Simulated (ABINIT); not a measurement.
# TiS (P-6m2) in ABINIT: reference runs

How does TiS come out in PBE? The cell is run as given and disturbed.

Program: ABINIT 10.8.3 (patched build). These are calculated values, not measurements. Logs are shortened: lines on timing, memory, paths and dates and some standing lists are left out, and cuts for length are marked. The log counts tension as positive stress, the text compression.

### Step 1. Starting point

It takes space group P-6m2 (No. 187, hexagonal). Conventional cell: a = 3.267 Å, b = 3.267 Å, c = 3.217 Å, α = 90.00°, β = 90.00°, γ = 120.00°. Ti (site symmetry -6m2) is surrounded by 6 S at 2.48 Å. Around S (site symmetry -6m2) lie 6 Ti at 2.48 Å.

The cell comes from a database or a generator and needn't be the stable form of this composition.

### Step 2. Single point, PBE

Input file run.abi:

```
# Pseudopotentials
pp_dirpath "./"
pseudos "Ti.GGA_PBE-JTH.xml, S.GGA_PBE-JTH.xml"

# Structure
acell 3*1.0
rprim
     6.1740579794     0.0000000000     0.0000000000
    -3.0870289898     5.3468910546     0.0000000000
     0.0000000000     0.0000000000     6.0793663138
ntypat 2
znucl 22 16
natom 2
typat 1 2
xred
     0.6666666667     0.3333333333     0.0000000000
     0.0000000000     0.0000000000     0.5000000000

# Plane-wave basis
ecut 544.227725 eV
pawecutdg 40.0

# k points
kptopt 1
ngkpt 9 9 8
nshiftk 1
shiftk 0.0 0.0 0.0

# Exchange and correlation
ixc 11

# Bands and occupations
nband 13
occopt 3
tsmear 0.00183747

# SCF cycle
nstep 100
tolvrs 1.0e-9

# Output
iomode 3
prtwf 0
prteig 0
prtebands 0
prtden 1
prtvha 1
prtvclmb 1
prtpot 1
```

Potentials or basis: JTH PAW PBE v2.0.

Command:

```
$ abinit run.abi > log 2>&1
```

run.abo:

```text
.Version 10.8.3 of ABINIT
 Symmetries : space group P-6 m 2 (#187); Bravais hP (primitive hexag.)
================================================================================
 Values of the parameters that define the memory need of the present run
     intxc =       0    ionmov =       0      iscf =      17    lmnmax =      18
     lnmax =       6     mgfft =      27  mpssoang =       3    mqgrid =    3001
     natom =       2  nloc_mem =       2    nspden =       1   nspinor =       1
    nsppol =       1      nsym =      12    n1xccc =       1    ntypat =       2
    occopt =       3   xclevel =       2
       mpw =         870          nfft =       19683          nkpt =          60
 PAW method is used; the additional fine FFT grid is defined by:
   mgfftf=        36    nfftf =     46656
================================================================================
================================================================================

--------------------------------------------------------------------------------
------------- Echo of variables that govern the present computation ------------
--------------------------------------------------------------------------------
 -outvars: echo values of preprocessed input variables --------
            acell      1.0000000000E+00  1.0000000000E+00  1.0000000000E+00 Bohr
              amu      4.78800000E+01  3.20660000E+01
             ecut      2.00000000E+01 Hartree
                       outvar_i_n : Printing only first  50 k-points.
              ixc          11
                       outvar_i_n : Printing only first  50 k-points.
         kptrlatt        9    0    0      0    9    0      0    0    8
          kptrlen      4.86349305E+01
            natom           2
            nband          13
            ngfft          27      27      27
          ngfftdg          36      36      36
             nkpt          60
            nstep         100
             nsym          12
           ntypat           2
                       prtocc : prtvol=0, do not print more k-points.
           occopt           3
        pawecutdg      4.00000000E+01 Hartree
         pawxcdev           0
        prtebands           0
           prteig           0
           prtpot           1
         prtvclmb           1
           prtvha           1
            prtwf           0
            rprim      6.1740579794E+00  0.0000000000E+00  0.0000000000E+00
                      -3.0870289898E+00  5.3468910546E+00  0.0000000000E+00
                       0.0000000000E+00  0.0000000000E+00  6.0793663138E+00
          spgroup         187
           tolvrs      1.00000000E-09
           tsmear      1.83747000E-03 Hartree
            typat      1  2
           useylm           1
                       outvars : Printing only first  50 k-points.
           xangst      1.6335853898E+00  9.4315096436E-01  0.0000000000E+00
                       1.6335849203E-10 -9.4314999538E-11  1.6085310539E+00
            xcart      3.0870289900E+00  1.7822970180E+00  0.0000000000E+00
                       3.0870281027E-10 -1.7822951869E-10  3.0396831569E+00
             xred      6.6666666670E-01  3.3333333330E-01  0.0000000000E+00
                       3.3333336091E-11 -3.3333299084E-11  5.0000000000E-01
            znucl       22.00000   16.00000

================================================================================

 chkinp: Checking input parameters for consistency.

================================================================================
== DATASET  1 ==================================================================

--- !DatasetInfo
iteration_state: {dtset: 1, }
dimensions: {natom: 2, nkpt: 60, mband: 13, nsppol: 1, nspinor: 1, nspden: 1, mpw: 870, }
cutoff_energies: {ecut:  20.0, pawecutdg:  40.0, }
electrons: {nelect:   1.80000000E+01, charge:   0.00000000E+00, occopt:   3.00000000E+00, tsmear:   1.83747000E-03, }
meta: {optdriver: 0, ionmov: 0, optcell: 0, iscf: 17, paral_kgb: 0, }
...

 Exchange-correlation functional for the present dataset will be:
  GGA: Perdew-Burke-Ernzerhof functional - ixc=11
  J.P.Perdew, K.Burke, M.Ernzerhof, PRL 77, 3865 (1996)

 Real(R)+Recip(G) space primitive vectors, cartesian coordinates (Bohr,Bohr^-1):
 R(1)=  6.1740580  0.0000000  0.0000000  G(1)=  0.1619680  0.0935123  0.0000000
 R(2)= -3.0870290  5.3468911  0.0000000  G(2)=  0.0000000  0.1870246  0.0000000
 R(3)=  0.0000000  0.0000000  6.0793663  G(3)=  0.0000000  0.0000000  0.1644908
 Unit cell volume ucvol=  2.0069213E+02 bohr^3
 Angles (23,13,12)=  9.00000000E+01  9.00000000E+01  1.20000000E+02 degrees

 Coarse grid specifications (used for wave-functions):

 getcut: wavevector=  0.0000  0.0000  0.0000  ngfft=  27  27  27
         ecut(hartree)=     20.000   => boxcut(ratio)=   2.09387

 Fine grid specifications (used for densities):

 getcut: wavevector=  0.0000  0.0000  0.0000  ngfft=  36  36  36
         ecut(hartree)=     40.000   => boxcut(ratio)=   2.04803

--- Pseudopotential description ------------------------------------------------
- pspini: atom type   1  psp file is ./Ti.GGA_PBE-JTH.xml
 Pseudopotential format is: paw10
 basis_size (lnmax)=  6 (lmn_size= 18), orbitals=   0   0   1   1   2   2
 Spheres core radius: rc_sph= 2.30802695
 Shapefunction is BESSEL type: shapef(r,l)=aa(1,l)*jl(q(1,l)*r)+aa(2,l)*jl(q(2,l)*r)
 Radius for shape functions =  2.01037111
 Compensation charge density is not taken into account in XC energy/potential

- pspini: atom type   2  psp file is ./S.GGA_PBE-JTH.xml
 Pseudopotential format is: paw10
 basis_size (lnmax)=  4 (lmn_size=  8), orbitals=   0   0   1   1
 Spheres core radius: rc_sph= 1.90380259
 Shapefunction is SIN type: shapef(r)=[sin(pi*r/rshp)/(pi*r/rshp)]**2
 Radius for shape functions =  1.40128485
 Compensation charge density is not taken into account in XC energy/potential

   5.17146472E+02                                ecore*ucvol(ha*bohr**3)
--------------------------------------------------------------------------------

[... 7 lines left out ...]

     iter   Etot(hartree)      deltaE(h)  residm     nres2
 ETOT  1  -68.035943581175    -6.804E+01 7.231E+00 4.352E+00
 ETOT  2  -69.090639805067    -1.055E+00 1.349E-01 2.236E+00
 ETOT  3  -69.087935618805     2.704E-03 1.027E-01 2.294E+00
 ETOT  4  -69.082720952964     5.215E-03 1.609E-02 3.170E-02
 ETOT  5  -69.083193596859    -4.726E-04 3.130E-03 4.099E-02
 ETOT  6  -69.083061560943     1.320E-04 7.542E-04 2.664E-04
 ETOT  7  -69.083069673134    -8.112E-06 4.039E-04 2.379E-04
 ETOT  8  -69.083068855844     8.173E-07 1.388E-04 2.629E-05
 ETOT  9  -69.083068775335     8.051E-08 2.694E-04 8.349E-07
 ETOT 10  -69.083068778295    -2.961E-09 8.092E-05 7.952E-08
 ETOT 11  -69.083068778399    -1.036E-10 1.401E-04 7.155E-09
 ETOT 12  -69.083068778383     1.573E-11 1.035E-04 2.535E-10

 At SCF step   12       nres2   =  2.54E-10 < tolvrs=  1.00E-09 =>converged.

 Cartesian components of stress tensor (hartree/bohr^3)
  sigma(1 1)= -1.19789847E-05  sigma(3 2)=  0.00000000E+00
  sigma(2 2)= -1.19789847E-05  sigma(3 1)=  0.00000000E+00
  sigma(3 3)= -5.76815287E-06  sigma(2 1)=  2.39909601E-13

--- !ResultsGS
iteration_state: {dtset: 1, }
comment   : Summary of ground state results
lattice_vectors:
- [  6.1740580,   0.0000000,   0.0000000, ]
- [ -3.0870290,   5.3468911,   0.0000000, ]
- [  0.0000000,   0.0000000,   6.0793663, ]
lattice_lengths: [   6.17406,    6.17406,    6.07937, ]
lattice_angles: [ 90.000,  90.000, 120.000, ] # degrees, (23, 13, 12)
lattice_volume:   2.0069213E+02
convergence: {deltae:  1.573E-11, res2:  2.535E-10, residm:  1.035E-04, diffor: null, }
etotal    :  -6.90830688E+01
entropy   :   0.00000000E+00
fermie    :   3.63903463E-01
cartesian_stress_tensor: # hartree/bohr^3
- [ -1.19789847E-05,   2.39909601E-13,   0.00000000E+00, ]
- [  2.39909601E-13,  -1.19789847E-05,   0.00000000E+00, ]
- [  0.00000000E+00,   0.00000000E+00,  -5.76815287E-06, ]
pressure_GPa:   2.9152E-01
xred      :
- [  6.6667E-01,   3.3333E-01,   0.0000E+00, Ti]
- [  3.3333E-11,  -3.3333E-11,   5.0000E-01,  S]
cartesian_forces: # hartree/bohr
- [  1.74448976E-28,  -5.03590815E-29,  -0.00000000E+00, ]
- [ -1.74448976E-28,   5.03590815E-29,  -0.00000000E+00, ]
force_length_stats: {min:   1.81572250E-28, max:   1.81572250E-28, mean:   1.81572250E-28, }
...

 Integrated electronic density in atomic spheres:
 ------------------------------------------------
 Atom  Sphere_radius  Integrated_density
    1        2.30803         10.23218061
    2        1.90380          3.64600883

================================================================================

 ----iterations are completed or convergence reached----

 Mean square residual over all n,k,spin=   16.285E-08; max=  10.351E-05
 reduced coordinates (array xred) for    2 atoms
       0.666666666700      0.333333333300      0.000000000000
       0.000000000033     -0.000000000033      0.500000000000
 rms dE/dt=  1.0075E-27; max dE/dt=  1.0771E-27; dE/dt below (all hartree)
    1      -0.000000000000      0.000000000000      0.000000000000
    2       0.000000000000     -0.000000000000      0.000000000000

 cartesian coordinates (angstrom) at end:
    1      1.63358538978363     0.94315096435765     0.00000000000000
    2      0.00000000016336    -0.00000000009431     1.60853105390592

 cartesian forces (hartree/bohr) at end:
    1      0.00000000000000    -0.00000000000000    -0.00000000000000
    2     -0.00000000000000     0.00000000000000    -0.00000000000000
 frms,max,avg= 1.0483079E-28 1.7444898E-28   0.000E+00  0.000E+00  0.000E+00 h/b

 cartesian forces (eV/Angstrom) at end:
    1      0.00000000000000    -0.00000000000000    -0.00000000000000
    2     -0.00000000000000     0.00000000000000    -0.00000000000000
 frms,max,avg= 5.3906158E-27 8.9705270E-27   0.000E+00  0.000E+00  0.000E+00 e/A
 length scales=  1.000000000000  1.000000000000  1.000000000000 bohr
              =  0.529177210544  0.529177210544  0.529177210544 angstroms
 Fermi (or HOMO) energy (hartree) =   0.36390   Average Vxc (hartree)=  -0.42587
 Eigenvalues (hartree) for nkpt=  60  k points:
 kpt#   1, nband= 13, wtk=  0.00154, kpt=  0.0000  0.0000  0.0000 (reduced coord)
  -1.73966   -0.86947   -0.86301   -0.86301   -0.21570    0.24771    0.24771    0.26300
   0.28548    0.41182    0.41182    0.45982    0.45982
      occupation numbers for kpt#   1
   2.00000    2.00000    2.00000    2.00000    2.00000    2.00000    2.00000    2.00000
   2.00000    0.00000    0.00000    0.00000    0.00000
 prteigrs : prtvol=0 or 1, do not print more k-points.

--- !EnergyTerms
iteration_state     : {dtset: 1, }
comment             : Components of total free energy in Hartree
kinetic             :  1.23765053169542E+01
hartree             :  1.33273101614159E+01
xc                  : -7.00593717465683E+00
Ewald energy        : -5.26993812889747E+01
psp_core            :  2.57681485107909E+00
local_psp           : -3.94803531509714E+01
PAW spherical_terms :  1.82207415150420E+00
internal            : -6.90829671336495E+01
'-kT*entropy'       : -1.01325804388572E-04
total_energy        : -6.90830684594539E+01
total_energy_eV     : -1.87984605890775E+03
...

--- !EnergyTermsDC
iteration_state     : {dtset: 1, }
comment             : '"Double-counting" decomposition of free energy'
band_energy         : -7.24068563199714E+00
Ewald energy        : -5.26993812889747E+01
psp_core            :  2.57681485107909E+00
xc_dc               : -1.28222899513142E+01
PAW spherical_terms :  1.10257456862832E+00
internal            : -6.90829674525787E+01
'-kT*entropy'       : -1.01325804388572E-04
total_energy_dc     : -6.90830687783831E+01
total_energy_dc_eV  : -1.87984606758625E+03
...

--- !EnergyTermsWithPAWCore
iteration_state     : {dtset: 1, }
comment             : 'Components of total free energy, including PAW core contributions'
Total energy        : -1.25311576107074E+03
Total energy DC     : -1.25311576138967E+03
Total energy (eV)   : -3.40990169854223E+04
Total energy DC (eV): -3.40990169941008E+04
...

 Cartesian components of stress tensor (hartree/bohr^3)
  sigma(1 1)= -1.19789847E-05  sigma(3 2)=  0.00000000E+00
  sigma(2 2)= -1.19789847E-05  sigma(3 1)=  0.00000000E+00
  sigma(3 3)= -5.76815287E-06  sigma(2 1)=  2.39909601E-13

-Cartesian components of stress tensor (GPa)         [Pressure=  2.9152E-01 GPa]
- sigma(1 1)= -3.52433898E-01  sigma(3 2)=  0.00000000E+00
- sigma(2 2)= -3.52433898E-01  sigma(3 1)=  0.00000000E+00
- sigma(3 3)= -1.69704916E-01  sigma(2 1)=  7.05838415E-09

== END DATASET(S) ==============================================================
================================================================================

 -outvars: echo values of variables after computation  --------
            acell      1.0000000000E+00  1.0000000000E+00  1.0000000000E+00 Bohr
           etotal     -6.9083068778E+01
            fcart      1.7444897551E-28 -5.0359081483E-29 -0.0000000000E+00
                      -1.7444897551E-28  5.0359081483E-29 -0.0000000000E+00
            rprim      6.1740579794E+00  0.0000000000E+00  0.0000000000E+00
                      -3.0870289898E+00  5.3468910546E+00  0.0000000000E+00
                       0.0000000000E+00  0.0000000000E+00  6.0793663138E+00
           strten     -1.1978984722E-05 -1.1978984729E-05 -5.7681528695E-06
                       0.0000000000E+00  0.0000000000E+00  2.3990960093E-13
           xangst      1.6335853898E+00  9.4315096436E-01  0.0000000000E+00
                       1.6335849203E-10 -9.4314999538E-11  1.6085310539E+00
             xred      6.6666666670E-01  3.3333333330E-01  0.0000000000E+00
                       3.3333336091E-11 -3.3333299084E-11  5.0000000000E-01
 Calculation completed.
```

Wall time 29 s (1 thread of Intel Xeon Platinum 8259CL at 2.50GHz (Skylake/Cascade Lake), shared host); peak memory 0.12 GiB.

What came out:

```yaml
Free_energy: -1879.8461 eV
Pressure: 0.3 GPa
Band_gap_on_the_k_mesh: none (metal or under the smearing width)
Valence_electrons_inside_the_program's_atomic_spheres: Ti 10.23; S 3.65
```

(Part 1 of 2 ends here.)
